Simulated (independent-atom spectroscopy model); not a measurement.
Photoelectron survey of Na₂MgPb

Material: Na₂MgPb, density 4.007 g/cm³ (from a cell in the Crystallography Open Database). Simulated survey. Each area is atoms × Dirac-Hartree-Slater cross section × dipole angular factor (unpolarised light) × TPP-2M mean free path, with flat transmission and tabulated elemental binding energies, so there are no chemical shifts. The TPP-2M gap parameter is set to 0, which shortens the paths if the solid is an insulator. Listed are full shells bound by more than 14 eV, with kinetic energy above 150 eV and area above 1 % of the strongest (a doublet is listed only if both partners pass the cuts on binding and kinetic energy, and then whole if its stronger partner passes 1 %); Auger lines and the 2s levels of N, O and F are left out, and shallow levels are bands in real solids.

Input settings:

```yaml
task: "xps"
elements: ["Na", "Mg", "Pb"]
counts: [2, 1, 1]
density: 4.007   # g/cm^3
photon_energy: 1486.7   # eV
source_analyser_angle: 90   # deg
valence_electrons: 8
tpp_gap_parameter: 0.0   # eV
```

Conditions: photon energy 1486.7 eV, 90° between source and analyser.

| binding energy (eV) | assignment | relative intensity |
| --- | --- | --- |
| 18.1 | Pb 5d5/2 | 14.2 |
| 20.7 | Pb 5d3/2 | 9.8 |
| 30.5 | Na 2p | 3.1 |
| 49.3 | Mg 2p | 2.7 |
| 63.5 | Na 2s | 8.4 |
| 83.3 | Pb 5p3/2 | 12.0 |
| 88.6 | Mg 2s | 5.6 |
| 106.4 | Pb 5p1/2 | 4.7 |
| 136.9 | Pb 4f7/2 | 100.0 |
| 141.7 | Pb 4f5/2 | 78.3 |
| 147.0 | Pb 5s | 5.0 |
| 412.2 | Pb 4d5/2 | 89.2 |
| 434.3 | Pb 4d3/2 | 58.1 |
| 643.5 | Pb 4p3/2 | 37.3 |
| 761.9 | Pb 4p1/2 | 11.0 |
| 891.8 | Pb 4s | 9.8 |
| 1070.8 | Na 1s | 67.9 |
| 1303.0 | Mg 1s | 26.0 |

Q: How do the shares of the listed intensity compare with the atomic fractions?

A: Pb: 79.1 % of the intensity, 25.0 % of the atoms; Na: 14.6 % of the intensity, 50.0 % of the atoms; Mg: 6.3 % of the intensity, 25.0 % of the atoms. Subshell cross sections and mean free paths differ from peak to peak.
